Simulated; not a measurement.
# ThS: pressure against volume

One table from this session's results is given with a row withheld; the runs are named, their logs left out.

Program: an electronic-structure code. Level of theory: DFT LDA, scalar-relativistic. These are calculated values, not measurements.

### The structure to begin with

The structure is cubic, space group Fm-3m (No. 225). The conventional cell has a = 5.723 Å, b = 5.723 Å, c = 5.723 Å, α = 90.00°, β = 90.00°, γ = 90.00°. Around Th (site symmetry m-3m) lie 6 S at 2.86 Å. S (site symmetry m-3m) is surrounded by 6 Th at 2.86 Å.

As a file:

```xyz
2
Lattice="0.0000 2.8613 2.8613 2.8613 0.0000 2.8613 2.8613 2.8613 0.0000" Properties=species:S:1:pos:R:3 pbc="T T T"
Th    2.8613    2.8613    2.8613
S     0.0000    0.0000    0.0000
```

The cell is one relaxed in the Materials Project, used as it stands.

Atoms are numbered in the order of the input: Th1, S2.

Set-up of the first run:

input.yaml

```yaml
crystal:
  lattice:
    - [0.0, 2.803414019, 2.803414019]
    - [2.803414019, 0.0, 2.803414019]
    - [2.803414019, 2.803414019, 0.0]
  atoms:
    - { symbol: Th, position: [0.5, 0.5, 0.5] }
    - { symbol: S, position: [0.0, 0.0, 0.0] }
kpoints:
  mp_grid: { grid: [10, 10, 10] }
scf:
  occupations: { method: fermi_dirac, width: 0.05 }
hamiltonian:
  xc: lda
  pseudopotentials: { kind: all_electron, lapw: { basis_error: 0.00025 } }
output:
  forces: true
  stress: true
  eigenvalues: true
```

Among the steps run: Volume × 0.9405, LAPW; Volume × 0.9405, PAW; Volume × 0.9405, crystal datasets; Volume × 0.97, LAPW; Volume × 0.97, PAW; Volume × 1.03, LAPW; Volume × 1.03, PAW; Volume × 1.06, LAPW; Volume × 1.06, PAW; Volume × 1.06, crystal datasets.

One of the session's tables, all rows but one given; the rest of the session is left out.

It belongs to the step «The equation of state». 

| method | volume (Å³/atom) | pressure (GPa) |
| --- | --- | --- |
| LAPW | 22.032 | 1.56 |
| LAPW | 22.723 | -2.57 |
| LAPW | 23.426 | -6.11 |
| LAPW | 24.129 | -9.08 |
| LAPW | 24.832 | -11.56 |
| PAW | 22.032 | 1.49 |
| PAW | 22.723 | ? |
| PAW | 23.426 | -6.17 |
| PAW | 24.129 | -9.14 |
| PAW | 24.832 | -11.62 |
| crystal datasets | 22.032 | 1.56 |
| crystal datasets | 23.426 | -6.11 |
| crystal datasets | 24.832 | -11.56 |

Q: Estimate the row for PAW, 22.723 from the others.

**Answer.** pressure (GPa): -2.64. In the column «pressure (GPa)» it lies between crystal datasets, 23.426 (-6.11) and LAPW, 22.723 (-2.57).

To keep in mind: Warnings in the runs' records: gradients without spin orbit, crystal datasets made.

Cost: 13 timed runs behind this (inputs of 2 atoms) took 3.6 to 31 s of wall time each (median 11 s), on one thread (processor not recorded). The program was a development build.
